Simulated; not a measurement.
**VS: levels along high-symmetry lines**

```xyz
4
Lattice="3.3400 0.0000 0.0000 -1.6700 2.8925 0.0000 0.0000 0.0000 5.7850" Properties=species:S:1:pos:R:3 pbc="T T T"
V     0.0000    0.0000    0.0000
V     0.0000    0.0000    2.8925
S     0.0000    1.9283    1.4463
S     1.6700    0.9642    4.3388
```

Atoms are numbered in the order listed.

The cell comes from COD entry 1010579, which wasn't checked; take it as a given geometry. It is an old determination, and later ones may differ.

Method: DFT, PBE, all-electron LAPW, scalar-relativistic.

Settings: a Γ-centred 13×13×7 k mesh, Fermi–Dirac smearing of 0.05 eV, basis error target 1 meV/atom, spin-polarised from start moments V1 1.5, V2 1.5 μB (the moments died away, and the run ended non-magnetic).

Points in fractions of the reciprocal vectors of this cell: Γ (0, 0, 0), M (0.5, 0, 0), K (0.333, 0.333, 0), A (0, 0, 0.5), L (0.5, 0, 0.5), H (0.333, 0.333, 0.5). The path joins them by straight lines in the order Γ–M–K–Γ–A–L–H–A–L; legs that retrace an earlier one aren't tabulated. Energies are in eV from the Fermi level.

Question: Is there a gap?

Answer: none: bands cross the Fermi level, a metal.

Question: List the levels between -20 and 1.5 eV at the symmetry points.

Answer: 
Γ: -16.23, -14.45, -8.25, -4.84 (×2), -2.59, -2.54, -2.03 (×2), -1.09 (×2), -1.04 (×2), 0.68 (×2)
M: -14.39, -14.18, -8.03, -6.27, -5.82, -5.34, -5.10, -3.77, -2.67, -0.74, 0.08, 0.60, 0.79, 0.93, 1.41
K: -14.12 (×2), -7.13, -6.70 (×2), -5.45 (×2), -4.93, -0.41, -0.13 (×2), 0.04 (×2), 1.03
A: -15.48 (×2), -5.99 (×2), -3.98 (×4), -0.46 (×4), -0.30 (×2)
L: -14.27 (×2), -7.60 (×2), -5.07 (×2), -4.53 (×2), -1.55 (×2), 0.73 (×2), 0.97 (×2)
H: -14.11 (×2), -6.87 (×2), -6.16 (×2), -5.20 (×2), -0.75 (×2), 0.28 (×2), 1.04 (×2), 1.04 (×2)

Run time: the run behind this (4 atoms in its input) needed 3.9 min of wall time on one thread (processor not recorded). The program was a development build.
